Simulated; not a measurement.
LaIrSi

Level of theory: DFT, PBE, scalar-relativistic, no spin polarisation; plane waves to 420 eV with PAW datasets, 4×4×4 k-mesh, Gaussian smearing of 0.05 eV; PAW files: the program's generated set soft_2.

```yaml
crystal:
  lattice:
    - [6.42989, 0.00000, 0.00000]
    - [0.00000, 6.42989, 0.00000]
    - [0.00000, 0.00000, 6.42989]
  atoms:
    - { symbol: La, position: [0.13582, 0.13582, 0.13582] }
    - { symbol: La, position: [0.36418, 0.86418, 0.63582] }
    - { symbol: La, position: [0.63582, 0.36418, 0.86418] }
    - { symbol: La, position: [0.86418, 0.63582, 0.36418] }
    - { symbol: Si, position: [0.84054, 0.84054, 0.84054] }
    - { symbol: Si, position: [0.65946, 0.15946, 0.34054] }
    - { symbol: Si, position: [0.34054, 0.65946, 0.15946] }
    - { symbol: Si, position: [0.15946, 0.34054, 0.65946] }
    - { symbol: Ir, position: [0.42491, 0.42491, 0.42491] }
    - { symbol: Ir, position: [0.07509, 0.57509, 0.92491] }
    - { symbol: Ir, position: [0.92491, 0.07509, 0.57509] }
    - { symbol: Ir, position: [0.57509, 0.92491, 0.07509] }
```

The chain of runs began from a cell as deposited in COD, expanded in volume.

Cell and atoms are those of this level's equilibrium.

The cell has space group P2_13 (read at 0.01 Å). In it the stress is 0.03, 0.03, 0.03, 0.00, 0.00, 0.00 GPa and the largest force component 0.007 eV/Å. Each change below starts from this cell, without further relaxation. Stress is in GPa, positive in compression, in the order xx, yy, zz, yz, xz, xy; energies are counted from the cell above and are free energies with the smearing's entropy, which match forces and stress in a metal.

What happens when atom 5 (Si) is moved by 0.12 Å along x?

The energy changes by 76.3 meV per cell, and the force on it along the shift is -1.255 eV/Å (−F/u = 10.46 eV/Å²). Stress: -0.06, 0.81, -0.11, -0.38, 0.51, -0.26.
```
atom  Fx (eV/Å)      Fy      Fz
 La1      0.072  -0.026   0.079
 La2      0.115   0.016   0.046
 La3      0.008  -0.019   0.004
 La4     -0.014   0.002  -0.050
 Si5     -1.255   0.501   0.295
 Si6     -0.040  -0.021  -0.044
 Si7      0.100   0.040   0.004
 Si8      0.003  -0.002  -0.029
 Ir9     -0.004   0.010   0.024
Ir10      0.474  -0.529   0.190
Ir11      0.094   0.130  -0.140
Ir12      0.447  -0.101  -0.379
```

One atom was moved along a Cartesian axis, and these forces appeared. Which atom, and about how far?
```tsv
atom	Fx (eV/Å)	Fy	Fz
La1	-0.005	0.007	0.008
La2	-0.022	0.004	0.009
La3	0.001	0.007	-0.002
La4	-0.025	0.017	0.012
Si5	0.062	0.176	-0.170
Si6	-0.073	0.034	-0.059
Si7	0.003	-0.012	0.001
Si8	0.192	0.254	0.060
Ir9	0.014	0.034	-0.001
Ir10	0.007	0.037	0.015
Ir11	-0.156	-0.547	0.121
Ir12	0.003	-0.011	0.008
```

Atom 11 (Ir) is moved by 0.05 Å along y; the energy changes by 13.7 meV per cell.

What stress follows from an engineering strain of 1 % in xx, atoms carried along?

-1.50, -0.93, -0.92, 0.00, 0.00, 0.00 GPa; the energy changes by 12.3 meV per cell.
```
atom  Fx (eV/Å)      Fy      Fz
 La1     -0.007   0.022   0.016
 La2      0.007  -0.022   0.016
 La3     -0.007  -0.022  -0.016
 La4      0.007   0.022  -0.016
 Si5     -0.024  -0.025   0.094
 Si6      0.024   0.025   0.094
 Si7     -0.024   0.025  -0.094
 Si8      0.024  -0.025  -0.094
 Ir9     -0.013  -0.061   0.055
Ir10      0.013   0.061   0.055
Ir11     -0.013   0.061  -0.055
Ir12      0.013  -0.061  -0.055
```
The change of the stress over the strain gives a clamped-atom stiffness of about 153 GPa for this component, a secant value that lies under the elastic constant in tension and over it in compression, by several per cent for each per cent of strain.
In a harmonic crystal the energy would rise by V(½Cε² − σ₀ε), with σ₀ the stress of the unstrained cell, = 12.2 meV, which matches.

What stress follows from an engineering strain of 3 % in zz, atoms carried along?

-2.68, -2.64, -4.33, 0.00, 0.00, 0.00 GPa; the energy changes by 109.9 meV per cell.
| atom | Fx (eV/Å) | Fy | Fz |
| --- | --- | --- | --- |
| La1 | 0.063 | 0.037 | -0.026 |
| La2 | -0.063 | -0.037 | -0.026 |
| La3 | 0.063 | -0.037 | 0.026 |
| La4 | -0.063 | 0.037 | 0.026 |
| Si5 | -0.083 | 0.251 | -0.078 |
| Si6 | 0.083 | -0.251 | -0.078 |
| Si7 | -0.083 | -0.251 | 0.078 |
| Si8 | 0.083 | 0.251 | 0.078 |
| Ir9 | -0.179 | 0.143 | -0.043 |
| Ir10 | 0.179 | -0.143 | -0.043 |
| Ir11 | -0.179 | -0.143 | 0.043 |
| Ir12 | 0.179 | 0.143 | 0.043 |
The change of the stress over the strain gives a clamped-atom stiffness of about 145 GPa for this component, a secant value that lies under the elastic constant in tension and over it in compression, by several per cent for each per cent of strain.
In a harmonic crystal the energy would rise by V(½Cε² − σ₀ε), with σ₀ the stress of the unstrained cell, = 106.8 meV, which matches.

All atoms and the cell are disturbed at random:
```xyz
12
Lattice="6.4059 0.0610 0.0044 0.0610 6.4208 0.0645 0.0044 0.0645 6.4130" Properties=species:S:1:pos:R:3 pbc="T T T"
La    0.8988    0.9363    0.6438
La    2.4238    5.6194    4.0785
La    4.1233    2.4317    5.5234
La    5.5821    4.1881    2.3207
Si    5.4121    5.4993    5.5500
Si    4.3075    0.9989    2.2914
Si    2.1598    4.3261    1.0781
Si    1.0789    2.1378    4.2607
Ir    2.6629    2.7900    2.7975
Ir    0.4299    3.7679    5.9751
Ir    5.8006    0.5673    3.7841
Ir    3.9478    6.0146    0.5880
```
Give the energy change, the stress and the forces.

1174.4 meV per cell; stress 4.20, 0.51, 5.54, -1.11, -0.45, -1.88 GPa.
| atom | Fx (eV/Å) | Fy | Fz |
| --- | --- | --- | --- |
| La1 | -0.042 | -0.370 | 1.260 |
| La2 | -0.195 | -0.128 | 0.061 |
| La3 | -0.235 | -0.029 | 0.192 |
| La4 | 0.043 | -0.177 | 0.336 |
| Si5 | 1.081 | -0.137 | -2.112 |
| Si6 | -2.051 | 1.733 | -1.417 |
| Si7 | 0.648 | 0.235 | -0.293 |
| Si8 | -1.038 | 0.364 | 0.351 |
| Ir9 | 1.098 | -0.248 | -1.016 |
| Ir10 | 1.581 | -0.956 | -0.205 |
| Ir11 | 2.628 | -0.285 | 1.275 |
| Ir12 | -3.519 | -0.002 | 1.567 |

Scalar-relativistic only: spin–orbit splittings of the heavy atoms' levels are missing.

Run times: 6 timed runs behind this (PBE single point; inputs of 12 atoms) needed 16 to 81 s of wall time each (median 24 s), on 4 threads of Arm Neoverse V1. Launch command: `dft run input.yaml --threads 4 --pin off --max-ram 8192MiB --backend cpu --events-out ev --progress --plain --runs-dir out`. The hosts were shared, so the times are rough. The program was a development build.
